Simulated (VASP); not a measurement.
Crystal: AlRh.

```xyz
2
Lattice="2.9773 0.0000 0.0000 0.0000 2.9773 0.0000 0.0000 0.0000 2.9773" Properties=species:S:1:pos:R:3 pbc="T T T"
Al    0.0000    0.0000    0.0000
Rh    1.4887    1.4887    1.4887
```

The cell comes from a database or a generator and needn't be the stable form of this composition.

| Quantity | Value |
| --- | --- |
| Program | VASP 6.6.1 |
| Task | relaxation of cell and atoms |
| Functional | PBE |
| Potentials or basis | VASP PAW PBE potentials, release 64 (Al, Rh_pv) |
| Cutoff | 600 eV |
| k mesh | 6 × 6 × 6 |
| Occupations | gaussian, width 0.1 eV |
| Spin | no spin polarisation |

At the start: pressure 5.1 GPa; volume 13.20 Å³/atom.

Question: Where does the relaxation end?

Answer: Over 3 steps the energy falls by 5.1 meV/atom and the volume is 13.53 Å³/atom (+2.5 %); space group Pm-3m (No. 221, to 0.05 Å).

The path:
```tsv
step	energy change (eV)	largest force (eV/Å)	pressure (GPa)	volume (Å³)
1	0.0000	0.0000	5.09	26.39
2	0.0101	0.0000	-6.43	28.03
3	-0.0102	0.0000	-0.02	27.05
```

Final structure:
```yaml
crystal:
  lattice:
    - [3.00198, 0.00000, 0.00000]
    - [0.00000, 3.00198, 0.00000]
    - [0.00000, 0.00000, 3.00198]
  atoms:
    - { symbol: Al, position: [0.00000, 0.00000, 0.00000] }
    - { symbol: Rh, position: [0.50000, 0.50000, 0.50000] }
```

Run time: the PBE cell relaxation behind this (2 atoms in its input) took 9.3 s on one MPI rank of Intel Xeon Platinum 8488C (Sapphire Rapids). Launch command: `mpirun -np 1 vasp_std > vasp.out`. The host was shared, so the time is rough.
